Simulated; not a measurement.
CsGeBr3: two-dimensional strain map

Level of theory: DFT PBE, scalar-relativistic, plane waves, PAW. Cutoff 420 eV, Γ-centred 6×6×6 k-points, Gaussian smearing of 0.05 eV. No spin polarisation. Energies are free energies at this smearing, counted from the undisturbed cell; pressure is positive in compression.

The starting cell (as given, not relaxed at this level; it stands at 0.9 GPa, and it needn't be the usual structure):

```
CELL_PARAMETERS angstrom
3.96928 2.29167 3.33497
-3.96928 2.29167 3.33497
0.00000 -4.58333 3.33497
ATOMIC_POSITIONS crystal
Cs 0.00130 0.00130 0.00130
Ge 0.47708 0.47708 0.47708
Br 0.02867 0.50547 0.50547
Br 0.50547 0.50547 0.02867
Br 0.50547 0.02867 0.50547
```

The cell is strained by p along both x and y and by q along z, fractional coordinates fixed. Points are written (p, q).

Energy above the undisturbed cell in meV/atom (a dash: not computed):

```
 p \ q  -0.080  0.000  0.080
-0.080   246.0  133.2      ?
 0.000    39.6    0.0      ?
 0.080    29.1   33.9   68.4
```

(1) Fill in the withheld energies.

## Answers

(1) (-0.080, 0.080): 81.1; (0.000, 0.080): 2.6.

Cost: 9 of the runs behind this (PBE single point; inputs of 5 atoms) needed 10 to 16 s of wall time each (median 12 s), on one thread (processor not recorded). The program was a development build.
